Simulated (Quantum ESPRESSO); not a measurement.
A run of Quantum ESPRESSO 7.5 is set up as follows.

The input pw.in:

```
&CONTROL
  calculation = 'scf'
  prefix = 'pwscf'
  outdir = './tmp'
  pseudo_dir = './pseudo'
  tprnfor = .true.
  tstress = .true.
  disk_io = 'low'
/
&SYSTEM
  ibrav = 0
  celldm(1) = 8
  nat = 4
  ntyp = 2
  ecutwfc = 45
  ecutrho = 360
  nbnd = 24
  occupations = 'smearing'
  smearing = 'fd'
  degauss = 0.00367493
/
&ELECTRONS
  conv_thr = 8d-10
  electron_maxstep = 120
  mixing_beta = 0.5
/
ATOMIC_SPECIES
La   138.9055 la_lda_v1.uspp.F.UPF
N     14.0070 n_lda_v1.2.uspp.F.UPF
CELL_PARAMETERS alat
  1.0531644475940   0.0000000000000   0.0000000000000
  0.0000000000000   1.0531644475940   0.0000000000000
  0.0000000000000   0.0000000000000   0.8872521630302
ATOMIC_POSITIONS crystal
La     0.0000000000    0.5000000000    0.7385100000
La     0.5000000000    0.0000000000    0.2614900000
N      0.0000000000    0.0000000000    0.0000000000
N      0.5000000000    0.5000000000    0.0000000000
K_POINTS automatic
2 2 2 1 1 1
```

scf2.in

```
&CONTROL
  calculation = 'scf'
  prefix = 'pwscf'
  outdir = './tmp'
  pseudo_dir = './pseudo'
  tprnfor = .true.
  tstress = .true.
  disk_io = 'low'
/
&SYSTEM
  ibrav = 0
  celldm(1) = 8
  nat = 4
  ntyp = 2
  ecutwfc = 45
  ecutrho = 360
  nbnd = 24
  occupations = 'fixed'
/
&ELECTRONS
  conv_thr = 1d-13
  electron_maxstep = 120
  mixing_beta = 0.5
  startingpot = 'file'
  startingwfc = 'file'
/
ATOMIC_SPECIES
La   138.9055 la_lda_v1.uspp.F.UPF
N     14.0070 n_lda_v1.2.uspp.F.UPF
CELL_PARAMETERS alat
  1.0531644475940   0.0000000000000   0.0000000000000
  0.0000000000000   1.0531644475940   0.0000000000000
  0.0000000000000   0.0000000000000   0.8872521630302
ATOMIC_POSITIONS crystal
La     0.0000000000    0.5000000000    0.7385100000
La     0.5000000000    0.0000000000    0.2614900000
N      0.0000000000    0.0000000000    0.0000000000
N      0.5000000000    0.5000000000    0.0000000000
K_POINTS automatic
2 2 2 1 1 1
```

File ph.in:

```
dielectric of LaN
&INPUTPH
  prefix = 'pwscf'
  outdir = './tmp'
  tr2_ph = 1d-18
  fildyn = 'dyn'
  niter_ph = 90
  alpha_mix(1) = 0.7
  epsil = .true.
  trans = .false.
  zeu = .true.
/
0.0000000000 0.0000000000 0.0000000000
```

Potentials or basis: GBRV 1.5 LDA.

Command:

```console
$ OMP_NUM_THREADS=1 pw.x -in pw.in > pw.out
$ OMP_NUM_THREADS=1 pw.x -in scf2.in > scf2.out
$ OMP_NUM_THREADS=1 ph.x -in ph.in > ph.out
```

Problem. Predict the electronic dielectric tensor (diagonal).

Solution. 10.85, 10.85, 7.67.

Problem. Predict the Born charges (mean of the diagonal).

Solution. La +3.52; N -4.00 e.

Problem. What does it give for the largest force?

Solution. 0.205 eV/Å.

Problem. Estimate the pressure.

Solution. -6.0 GPa.

Forces in eV/Å, atoms in the order of the input:
```
La   0.000  0.000 -0.205
La   0.000  0.000  0.205
N    0.000  0.000  0.000
N    0.000  0.000  0.000
```

Caveat: the k mesh is coarse (spacing up to 0.84 Å⁻¹), so the values aren't converged; the mesh is thin for the dielectric tensor, Born charges and intensities, which usually come out too large; the cell is more than 3 GPa from zero pressure, which shifts response properties; the Born charges break their sum rule by 0.95 e, a sign of too thin a mesh. The run has no spin-orbit coupling, so splittings on La are missing.

The Quantum ESPRESSO run behind this (4 atoms in its input) took 5.7 min (wall time) on one thread of Intel Xeon at 2.5 GHz (Skylake/Cascade Lake). The host was shared with other jobs, which can slow a run.
